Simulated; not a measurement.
# LiAu, space group R-3m: a phonon calculation by finite displacements

Computed with the Python package of the program (0.2.0).

Contents of `POSCAR`:
```text
LiAu
1.0
   1.47779487    0.85320527    4.26472677
  -1.47779487    0.85320527    4.26472677
   0.00000000   -1.70641053    4.26472677
Li Au
1 1
Direct
   0.50000000    0.50000000    0.50000000
   0.00000000    0.00000000    0.00000000
```

The script, `liau_phonons.py`:
```python
"""Harmonic phonons of LiAu."""

from pathlib import Path
import warnings

import dft
from ase.io import read
import numpy as np

warnings.simplefilter("ignore", dft.DeckWarning)

atoms = read("POSCAR", format="vasp")
liau = dft.Crystal.from_ase(atoms)
path = [
    ("H_0", (0.5, -0.19335, 0.19335)),
    ("L", (0.5, 0.0, 0.0)),
    ("G", (0.0, 0.0, 0.0)),
    ("S_0", (0.34667, -0.34667, 0.0)),
]

# the k mesh has to be a multiple of the supercell
base = (
    liau.calculation()
    .functional("PBEsol")
    .pseudopotentials("paw")
    .occupations(dft.OccupationsMethod.FERMI_DIRAC, width=0.15)
    .kpoints(12, 12, 12)
    .phonons("fd", supercell=2, amplitude=0.01, path=[q for _, q in path], intervals=4)
)
done = base.run(threads=1, runs_dir="out")
folder = Path(done.output_folder) / "results"
ph = done.phonons

print("modes at Gamma (1/cm):", np.round(ph.gamma_omega_inv_cm, 1) + 0.0)
print(f"{ph.n_members} displaced supercells, sum-rule residual {ph.asr_residual_pre_ev_ang2:.1e} eV/A^2")
table = np.loadtxt(folder / "phbands.tsv", comments="#")
n_modes = len(ph.gamma_omega_inv_cm)
omega = table[:, 1 : 1 + n_modes]
print("q distance and wavenumbers (1/cm)")
for row in table[::2]:
    print(f"{row[0]:7.3f}", " ".join(f"{v:7.1f}" for v in row[1 : 1 + n_modes]))
# a negative number stands for an imaginary frequency
print(f"lowest {omega.min():.1f}, highest {omega.max():.1f} 1/cm on the path;", "unstable" if omega.min() < -10 else "no imaginary branch")
```

Running `python liau_phonons.py` prints:
```text
modes at Gamma (1/cm): [  0.    0.    0.  185.9 185.9 336.9]
2 displaced supercells, sum-rule residual 4.5e-04 eV/A^2
q distance and wavenumbers (1/cm)
  0.000    61.9    73.6    74.7   317.3   328.9   333.6
  0.411    58.8    59.7    93.4   287.7   339.3   367.9
  0.822    45.7    59.4   101.1   253.8   348.5   386.9
  1.448    34.4    41.4    73.8   222.2   302.7   343.1
  2.074     0.0     0.0     0.0   185.9   185.9   336.9
  2.811    31.2    48.9    80.7   246.1   319.2   338.9
  3.548    61.6    72.8    76.9   326.2   326.2   331.6
lowest 0.0, highest 386.9 1/cm on the path; no imaginary branch
```

Reading the output:
- The cell isn't relaxed first, so the values belong to this volume.
- The mesh is modest for a metal, so energies can be off by several to tens of meV an atom and pressures by half a GPa or more; differences at equal mesh fare better.
- Spin-orbit coupling, which matters for elements this heavy, is left out.
- This cell is a computed structure, which may not be the phase found in nature.
- The structure is taken as given and the supercell is small; imaginary modes can come from an unrelaxed or unstable start. Phonons of metals also depend on mesh and smearing.
- Hardware and time: 7.5 min on 1 thread of Arm Neoverse V1, with other jobs on the host, peak memory 1.9 GiB.
